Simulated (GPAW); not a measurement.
# MnPd (P4/mmm) in GPAW: convergence with plane-wave cutoff (eV)

Aim: find how far plane-wave cutoff (eV) must go before the results for MnPd settle, at PBE. This setting moves, with any that are tied to it; all else stays.

All numbers are computed with GPAW 26.7.0; they aren't measurements. Logs are shortened: lines on timing, memory, paths and dates and some standing lists are left out, and cuts for length are marked. The log counts tension as positive stress, the text compression.

### 1 Starting point

Symmetry: P4/mmm, No. 123, tetragonal system. Conventional cell: a = 2.877 Å, b = 2.877 Å, c = 3.585 Å, α = 90.00°, β = 90.00°, γ = 90.00°. Pd (site symmetry 4/mmm) is surrounded by 8 Mn at 2.71 Å and 4 Pd at 2.88 Å. Around Mn (site symmetry 4/mmm) lie 8 Pd at 2.71 Å and 4 Mn at 2.88 Å.

### 2 With plane-wave cutoff (eV) 240

run.py reads:

```python
import numpy as np
from ase.dft.bandgap import bandgap
from ase.io import read, write
from ase.units import GPa
from gpaw import GPAW, PW
from gpaw.hyperfine import hyperfine_parameters

atoms = read('MnPd.xyz')
atoms.set_initial_magnetic_moments([0.0, 4.0])

calc = GPAW(mode=PW(240),
            xc='PBE',
            kpts={'size': (9, 9, 8), 'gamma': True},
            occupations={'name': 'fermi-dirac', 'width': 0.05},
            setups={'Mn': 'v3'},
            nbands=-14,
            convergence={'density': 1e-05, 'energy': 1e-05},
            maxiter=150,
            txt='gpaw.txt')
atoms.calc = calc
energy = atoms.get_potential_energy()
forces = atoms.get_forces()
stress = atoms.get_stress()
calc.write('gs.gpw')
write('result.traj', atoms)
print(f'Energy: {energy:.6f} eV')
print('Forces (eV/A):')
print(forces.round(4))
print('Stress (GPa):', (stress / GPa).round(3))
print('Moments:', calc.get_magnetic_moments().round(3))
print('Fermi level:', round(calc.get_fermi_level(), 4), 'eV')
print(f'Gap: {bandgap(calc)[0]:.4f} eV, direct: {bandgap(calc, direct=True)[0]:.4f} eV')

mu_N = 3.15245125e-8  # eV/T
for core in (False, True):
    try:
        A = hyperfine_parameters(calc, exclude_core=not core)
    except AssertionError:
        print('The core levels were not found')
        break
    for a, A_vv in zip(atoms, A):
        iso = np.trace(A_vv) / 3
        dip = np.linalg.eigvalsh(A_vv - iso * np.eye(3))
        print('with core' if core else 'valence', a.symbol, f'contact field {iso / (2 * mu_N):.3f} T, dipolar',
              *(dip / (2 * mu_N)).round(3), 'T')
```

MnPd.xyz reads:

```xyz
2
Lattice="2.8770000000 0.0000000000 0.0000000000 0.0000000000 2.8770000000 0.0000000000 0.0000000000 0.0000000000 3.5850000000" Properties=species:S:1:pos:R:3 pbc="T T T"
Pd     1.4385000000      1.4385000000      1.7925000000
Mn     0.0000000000      0.0000000000      0.0000000000
```

Potentials or basis: GPAW PAW data sets (gpaw-data 1.2.1), newer versions, pw.

Run with:

```bash
OMP_NUM_THREADS=1 python run.py
```

Wall time 44 s (1 thread of AMD EPYC 7R43 (Zen 3), shared host); peak memory 0.13 GiB.

Results:

- Free energy: -8.8097 eV
- Pressure: -151.8 GPa
- Band gap on the k mesh: none (metal or under the smearing width)
- Net moment: 4.39 μB per cell
- Site moments: Pd +0.35; Mn +3.80 μB

### 3 With plane-wave cutoff (eV) 300

Edit run.py of step 2 so:

```diff
@@ -10,3 +10,3 @@
 
-calc = GPAW(mode=PW(240),
+calc = GPAW(mode=PW(300),
             xc='PBE',
```

MnPd.xyz is that of step 2.

Potentials or basis: GPAW PAW data sets (gpaw-data 1.2.1), newer versions, pw.

Run with:

```bash
OMP_NUM_THREADS=1 python run.py
```

Wall time 54 s (1 thread of AMD EPYC 7R43 (Zen 3), shared host); peak memory 0.15 GiB.

Results:

```yaml
Free_energy: -12.8251 eV
Pressure: -11.8 GPa
Band_gap_on_the_k_mesh: none (metal or under the smearing width)
Net_moment: 4.38 μB per cell
Site_moments: Pd +0.35; Mn +3.71 μB
```

### 4 With plane-wave cutoff (eV) 370

Edit run.py of step 3 so:

```diff
@@ -10,3 +10,3 @@
 
-calc = GPAW(mode=PW(300),
+calc = GPAW(mode=PW(370),
             xc='PBE',
```

MnPd.xyz is that of step 3.

Run with:

```bash
OMP_NUM_THREADS=1 python run.py
```

Wall time 67 s (1 thread of AMD EPYC 7R43 (Zen 3), shared host); peak memory 0.16 GiB.

What came out:

- Free energy: -13.1685 eV
- Pressure: 0.3 GPa
- Band gap on the k mesh: none (metal or under the smearing width)
- Net moment: 4.38 μB per cell
- Site moments: Pd +0.35; Mn +3.70 μB

### 5 With plane-wave cutoff (eV) 450

Edit run.py of step 4 so:

```diff
@@ -10,3 +10,3 @@
 
-calc = GPAW(mode=PW(370),
+calc = GPAW(mode=PW(450),
             xc='PBE',
```

MnPd.xyz is that of step 4.

Run with:

```bash
OMP_NUM_THREADS=1 python run.py
```

It took 82 s on 1 thread of AMD EPYC 7R43 (Zen 3), shared host; peak memory 0.19 GiB.

It converged, with:

- Free energy: -13.3731 eV
- Pressure: -0.9 GPa
- Band gap on the k mesh: none (metal or under the smearing width)
- Net moment: 4.38 μB per cell
- Site moments: Pd +0.35; Mn +3.71 μB

### 6 With plane-wave cutoff (eV) 530

Edit run.py of step 5 so:

```diff
@@ -10,3 +10,3 @@
 
-calc = GPAW(mode=PW(450),
+calc = GPAW(mode=PW(530),
             xc='PBE',
```

MnPd.xyz is that of step 5.

Potentials or basis: GPAW PAW data sets (gpaw-data 1.2.1), newer versions, pw.

Run with:

```bash
OMP_NUM_THREADS=1 python run.py
```

Run time: 81 s. Hardware: 1 thread of AMD EPYC 7R43 (Zen 3), shared host; peak memory 0.21 GiB.

Results (log left out):

```
Free energy            : -13.5371 eV
Pressure               : 0.5 GPa
Band gap on the k mesh : none (metal or under the smearing width)
Net moment             : 4.38 μB per cell
Site moments           : Pd +0.35; Mn +3.71 μB
```

### 7 With plane-wave cutoff (eV) 600

Edit run.py of step 6 so:

```diff
@@ -10,3 +10,3 @@
 
-calc = GPAW(mode=PW(530),
+calc = GPAW(mode=PW(600),
             xc='PBE',
```

MnPd.xyz is that of step 6.

Run with:

```bash
OMP_NUM_THREADS=1 python run.py
```

Run time: 3 min. Hardware: 1 thread of AMD EPYC 7R43 (Zen 3), shared host; peak memory 0.22 GiB.

It converged, with:

- Free energy: -13.6048 eV
- Pressure: 2.0 GPa
- Band gap on the k mesh: none (metal or under the smearing width)
- Net moment: 4.38 μB per cell
- Site moments: Pd +0.35; Mn +3.72 μB

### 8 With plane-wave cutoff (eV) 720

Edit run.py of step 7 so:

```diff
@@ -10,3 +10,3 @@
 
-calc = GPAW(mode=PW(600),
+calc = GPAW(mode=PW(720),
             xc='PBE',
```

MnPd.xyz is that of step 7.

Potentials or basis: GPAW PAW data sets (gpaw-data 1.2.1), newer versions, pw.

Run with:

```bash
OMP_NUM_THREADS=1 python run.py
```

gpaw.txt:

```text
__  _  _
 | _ |_)|_||  |
 |__||  | ||/\| - 26.7.0

Input parameters:
  mode=PW(ecut=720.0),
  convergence={'density': 1e-05, 'energy': 1e-05},
  kpts=MonkhorstPack(size=(9, 9, 8), gamma=True),
  maxiter=150,
  nbands=-14,
  occupations=Occupations(name='fermi-dirac', width=0.05),
  setups={'Mn': 'v3'},
  xc=XC(name='PBE')

Diagonalizing LCAO Hamiltonian
Converting LCAO to pw mode
   .------.
  /|      |
 * |      |
 | |  Pd  |
 | .------.
 |/      /
 Mn-----*

Atoms  # Å, Bohr magnetons
|   | symbol |        x |        y |        z |    initial magnetic moments |
|---|--------|----------|----------|----------|-----------------------------|
| 0 |     Pd | 1.438500 | 1.438500 | 1.792500 | ( 0.0000,  0.0000,  0.0000) |
| 1 |     Mn | 0.000000 | 0.000000 | 0.000000 | ( 0.0000,  0.0000,  4.0000) |

Unit cell  # Å
| periodic |        x |        y |        z |  lengths |    angles |
|----------|----------|----------|----------|----------|-----------|
|      yes | 2.877000 | 0.000000 | 0.000000 | 2.877000 | 90.000000 |
|      yes | 0.000000 | 2.877000 | 0.000000 | 2.877000 | 90.000000 |
|      yes | 0.000000 | 0.000000 | 3.585000 | 3.585000 | 90.000000 |

Number of symmetries: 16
Symmetry operations  # r_c * U_cc + t_c -> r_c
|    | kind |            matrix            |
|----|------|------------------------------|
|  0 |  E   |  1, 0, 0,  0, 1, 0,  0, 0, 1 |
|  1 |  σ   |  1, 0, 0,  0, 1, 0,  0, 0,-1 |
|  2 |  σ   |  1, 0, 0,  0,-1, 0,  0, 0, 1 |
|  3 |  C2  |  1, 0, 0,  0,-1, 0,  0, 0,-1 |
|  4 |  σ   |  0, 1, 0,  1, 0, 0,  0, 0, 1 |
|  5 |  C2  |  0, 1, 0,  1, 0, 0,  0, 0,-1 |
|  6 |  C4  |  0, 1, 0, -1, 0, 0,  0, 0, 1 |
|  7 |  S4  |  0, 1, 0, -1, 0, 0,  0, 0,-1 |
|  8 |  C4  |  0,-1, 0,  1, 0, 0,  0, 0, 1 |
|  9 |  S4  |  0,-1, 0,  1, 0, 0,  0, 0,-1 |
| 10 |  σ   |  0,-1, 0, -1, 0, 0,  0, 0, 1 |
| 11 |  C2  |  0,-1, 0, -1, 0, 0,  0, 0,-1 |
| 12 |  σ   | -1, 0, 0,  0, 1, 0,  0, 0, 1 |
| 13 |  C2  | -1, 0, 0,  0, 1, 0,  0, 0,-1 |
| 14 |  C2  | -1, 0, 0,  0,-1, 0,  0, 0, 1 |
| 15 |  i   | -1, 0, 0,  0,-1, 0,  0, 0,-1 |

BZ-sampling:
  Number of BZ points: 648
  Number of IBZ points: 75

  Monkhorst-Pack size: [9, 9, 8]
  Monkhorst-Pack shift: [0.0, 0.0, 0.0625]

K-points  # in reciprocal-cell coordinates
|     |                                coordinates |     weight |
|-----|--------------------------------------------|------------|
|   0 | (  0.00000000,   0.00000000,   0.00000000) | 0.00154321 |
|   1 | (  0.00000000,   0.00000000,   0.12500000) | 0.00308642 |
|   2 | (  0.00000000,   0.00000000,   0.25000000) | 0.00308642 |
|   3 | (  0.00000000,   0.00000000,   0.37500000) | 0.00308642 |
|   4 | (  0.00000000,   0.00000000,   0.50000000) | 0.00154321 |
|   5 | (  0.11111111,   0.00000000,   0.00000000) | 0.00617284 |
|   6 | (  0.11111111,   0.00000000,   0.12500000) | 0.01234568 |
|   7 | (  0.11111111,   0.00000000,   0.25000000) | 0.01234568 |
|   8 | (  0.11111111,   0.00000000,   0.37500000) | 0.01234568 |
|   9 | (  0.11111111,   0.00000000,   0.50000000) | 0.00617284 |
| ... |                                            |            |
|  74 | (  0.44444444,   0.44444444,   0.50000000) | 0.00617284 |

Plane wave coefficients: 1318
Cutoff: 720.0 eV

Spin-components: 2 (collinear spins)
Bands:           31
Projectors:      12
Spin-degeneracy: 1
Datatype:        complex128

Parallelization:
  kpt:    1
  domain: 1
  band:   1

Density:
  Valence electrons: 31.0
  Components: 2
  Grid points: [18 18 24]
  Charge: 0.0  # |e|

Potential:
  Grid points: [18 18 24]

species:
  Pd:
    name:    Palladium
    Z:       46.0
    valence: 16
    core:    30
    charge:  0.0  # [|e|]
    compensation charges:
      type: gauss
      rc: 0.38  # [Å]
      lmax: 2
    cutoffs:
      filter: 2.38  # [Å]
      core: 2.28  # [Å]
    projectors
    | kind |    occ | energy [eV] | rcut [Å] |
    |------|--------|-------------|----------|
    |   5s |  0.000 |      -3.315 |    1.228 |
    |   4p |  6.000 |     -51.209 |    1.360 |
    |   5p |  0.000 |      -0.314 |    1.360 |
    |   4d | 10.000 |      -4.047 |    1.228 |
    |    s |        |      23.896 |    1.228 |
    |    d |        |      23.165 |    1.228 |

    Using partial waves for Pd as LCAO basis

  Mn:
    name:    Manganese
    Z:       25.0
    valence: 15
    core:    10
    charge:  0.0  # [|e|]
    compensation charges:
      type: gauss
      rc: 0.29  # [Å]
      lmax: 2
    cutoffs:
      filter: 1.85  # [Å]
      core: 0.87  # [Å]
    projectors
    | kind |    occ | energy [eV] | rcut [Å] |
    |------|--------|-------------|----------|
    |   3s |  2.000 |     -85.879 |    1.005 |
    |   4s |  2.000 |      -5.107 |    1.005 |
    |   3p |  6.000 |     -54.593 |    0.953 |
    |   4p |  0.000 |      -1.370 |    0.953 |
    |   3d |  5.000 |      -6.771 |    1.058 |
    |    d |        |      20.441 |    1.058 |

    Using partial waves for Mn as LCAO basis

Reference energy: -168746.137422  # eV

eigensolver:
  PPCG
  Converge bands: occupied
  niter=2

density mixing:
  MSR1-Mixer
  Pratt-step length: 0.05
  Maximum mixing coefficient: 0.75
  Old densities: 10
  SVD Regularization: 0.005
  Good broyden scale: 1.0
  Trust region scale: 1.0
  Backstep threshold: 4.0
  History deletion threshold: 6.0
  Fourier metric: weight=20.0, sigma=0.015

occupation numbers:
  Fermi-Dirac:
    width: 0.0500  # eV

poisson solver:
  ecut: 5760.0  # eV

xc functional:
  name: PBE with 2 nearest neighbor stencil

convergence criteria:
- Maximum integral of absolute [dens]ity change: 1e-05 electrons / valence electron
- Maximum [total energy] change in last 3 cyles: 1e-05 eV / valence electron
- Maximum integral of absolute [eigenst]ate change: 4e-08 eV^2 / valence electron
maximum number of iterations: 150

SCF iterations
|iter     | |      energy | eigst |  dens |  magmom |
|---------|-|-------------|-------|-------|---------|
|iter:   1| |  -19.905291 | +0.07 |       |  +4.0054|
|iter:   2| |  -14.496486 | -1.39 | -0.53 |  +3.8962|
|iter:   3| |  -14.003294 | -2.56 | -1.06 |  +3.9085|
|iter:   4| |  -13.649479 | -1.97 | -1.19 |  +3.9764|
|iter:   5| |  -13.626341 | -2.69 | -1.48 |  +4.0353|
|iter:   6| |  -13.613141 | -3.30 | -1.57 |  +4.1175|
|iter:   7| |  -13.636471 | -2.81 | -1.74 |  +4.3355|
|iter:   8| |  -13.630822 | -3.74 | -2.07 |  +4.3918|
|iter:   9| |  -13.629696 | -4.18 | -2.54 |  +4.3763|
|iter:  10| |  -13.629750 | -5.69 | -2.91 |  +4.3760|
|iter:  11| |  -13.629740c| -5.85 | -3.08 |  +4.3773|
|iter:  12| |  -13.629734c| -6.48 | -3.47 |  +4.3799|
|iter:  13| |  -13.629733c| -7.67c| -4.19 |  +4.3803|
|iter:  14| |  -13.629732c| -7.89c| -4.72 |  +4.3805|
|iter:  15| |  -13.629732c| -8.26c| -5.14c|  +4.3806|

Converged in 15 steps
Energy contributions relative to reference atoms: (reference = -168746.137422)

Energy contributions:
  Kinetic:           3.275321
  Coulomb:          -6.021844
  Zero:             -0.054508
  External:          0.000000
  Xc:              -10.825536
  Entropy:          -0.006331
  Spinorbit:         0.000000
  ----------------------------
  Free energy:     -13.632898
  Extrapolated:    -13.629732

dipole moment: (-11.644802, -11.644802, -14.510467)  # |e|*Ang

Total magnetic moment: (0.000000, 0.000000, 4.380607)

Local magnetic moments
|        x |        y |        z |
|----------|----------|----------|
| 0.000000 | 0.000000 | 0.349256 |  # Pd   0
| 0.000000 | 0.000000 | 3.715641 |  # Mn   1

Fermi level: 9.924
Eigenvalues  # (at kpt = [0.000, 0.000, 0.000])
| band index |      eig [eV] | occ [0-1] |      eig [eV] | occ [0-1] |
|------------|---------------|-----------|---------------|-----------|
|          0 |       -71.197 |     1.000 |       -66.940 |     1.000 |
|        ... |               |           |               |           |
|          8 |         4.541 |     1.000 |         5.324 |     1.000 |
|          9 |         4.752 |     1.000 |         5.463 |     1.000 |
|         10 |         6.714 |     1.000 |         7.628 |     1.000 |
|         11 |         6.714 |     1.000 |         7.628 |     1.000 |
|         12 |         7.459 |     1.000 |         8.456 |     1.000 |
|         13 |         7.715 |     1.000 |        10.579 |     0.000 |
|         14 |         8.467 |     1.000 |        11.462 |     0.000 |
|         15 |         9.121 |     1.000 |        12.419 |     0.000 |
|         16 |         9.389 |     1.000 |        12.450 |     0.000 |
|         17 |         9.389 |     1.000 |        12.450 |     0.000 |
|         18 |        13.753 |     0.000 |        14.283 |     0.000 |
|         19 |        20.344 |     0.000 |        20.962 |     0.000 |
|         20 |        20.344 |     0.000 |        20.962 |     0.000 |
|         21 |        20.706 |     0.000 |        21.979 |     0.000 |
|         22 |        26.259 |     0.000 |        27.638 |     0.000 |
|        ... |               |           |               |           |
|         30 |        37.055 |     0.000 |        38.074 |     0.000 |

No gap
No difference between direct/indirect transitions

Forces  # eV/Ang
|       x |       y |       z |
|---------|---------|---------|
| 0.00000 | 0.00000 | 0.00000 |  # Pd   0
| 0.00000 | 0.00000 | 0.00000 |  # Mn   1

Stress tensor  # eV/Ang^3
|         x |         y |        z |
|-----------|-----------|----------|
| -0.029500 |  0.000000 | 0.000000 |
|  0.000000 | -0.029500 | 0.000000 |
|  0.000000 |  0.000000 | 0.001657 |

# Writing to gs.gpw (mode='')
```

stdout:

```text
Energy: -13.629732 eV
Forces (eV/A):
[[0. 0. 0.]
 [0. 0. 0.]]
Stress (GPa): [-4.726 -4.726  0.266  0.     0.     0.   ]
Moments: [0.349 3.716]
Fermi level: 9.9243 eV
Gap: 0.0000 eV, direct: 0.0000 eV
valence Pd contact field -44.604 T, dipolar -1.013 -1.013 2.025 T
valence Mn contact field 136.089 T, dipolar -0.114 0.057 0.057 T
with core Pd contact field -53.968 T, dipolar -1.013 -1.013 2.025 T
with core Mn contact field 56.841 T, dipolar -0.114 0.057 0.057 T
```

Run time: 2.7 min. Hardware: 1 thread of AMD EPYC 7R43 (Zen 3), shared host; peak memory 0.26 GiB.

What came out:

- Free energy: -13.6329 eV
- Pressure: 3.1 GPa
- Band gap on the k mesh: none (metal or under the smearing width)
- Net moment: 4.38 μB per cell
- Site moments: Pd +0.35; Mn +3.72 μB

### 9 Result

| plane-wave cutoff (eV) | energy less the tightest run, at zero smearing (meV/atom) | pressure (GPa) | largest site moment (μB) | SCF cycles | CPU time (s) | peak memory (GiB) |
| --- | --- | --- | --- | --- | --- | --- |
| 240 | 2411.63 | -151.77 | 3.80 | 15 | 44 | 0.13 |
| 300 | 403.92 | -11.79 | 3.71 | 15 | 54 | 0.15 |
| 370 | 232.21 | 0.30 | 3.70 | 15 | 67 | 0.16 |
| 450 | 129.89 | -0.92 | 3.71 | 15 | 82 | 0.19 |
| 530 | 47.88 | 0.46 | 3.71 | 15 | 81 | 0.21 |
| 600 | 14.03 | 1.99 | 3.72 | 15 | 180 | 0.22 |
| 720 | 0.00 | 3.06 | 3.72 | 15 | 160 | 0.26 |

Against the tightest run, the largest site moment stays within 0.02 μB from 300 on. Not settled before the last step: the energy (to 1 meV/atom), the pressure (to 0.1 GPa). The tightest run that finished is the yardstick and may itself not be fully converged.

Caveats: the dipolar part lacks the spin inside other atoms' spheres.
